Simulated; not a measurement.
NiS (Millerite):

```
CELL_PARAMETERS angstrom
4.80950 2.77677 1.04997
-4.80950 2.77677 1.04997
0.00000 -5.55353 1.04997
ATOMIC_POSITIONS crystal
Ni 0.26362 0.00019 0.00019
Ni 0.00019 0.00019 0.26362
Ni 0.00019 0.26362 0.00019
S 0.39160 0.72880 0.72880
S 0.72880 0.72880 0.39160
S 0.72880 0.39160 0.72880
```

Base run:

* Program: an electronic-structure code
* Functional: LDA
* Potentials or basis: built-in PAW
* Cutoff: 420 eV
* Density cutoff: 1680 eV
* k mesh: 9 × 9 × 9
* Occupations: fermi-dirac, width 0.05 eV
* Spin: collinear spin, ferromagnetic start
* Starting moments: [1.0, 1.0, 1.0, 0.0, 0.0, 0.0] μB

Its results: band gap on the k mesh none (metal or under the smearing width); pressure -11.9 GPa; net moment 0.00 μB per cell; largest force 0.261 eV/Å.

Problem. The run is repeated on the same cell with these changes: functional from LDA to r2SCAN; cutoff from 420 eV to 500 eV; density cutoff from 1680 eV to 2000 eV. What comes out?

Solution. Band gap on the k mesh none (metal or under the smearing width); pressure -4.0 GPa; net moment 0.00 μB per cell; largest force 0.207 eV/Å.

Caveats: the PAW data sets come from PBE, with cores solved anew for the run's functional, which leaves a small shift of forces and pressure; the magnetic or orbital state may not be the lowest (some runs).

Not every run made on this cell is shown here.

Wall times with 6 atoms in the input: LDA band structure, 62 s on 2 threads of Intel Xeon Platinum 8488C (Sapphire Rapids); r2SCAN band structure, 2.1 min on 2 threads of Intel Xeon 6975P-C (Granite Rapids). This isn't a like-for-like benchmark. The hosts were shared with other jobs. The program was a development build.
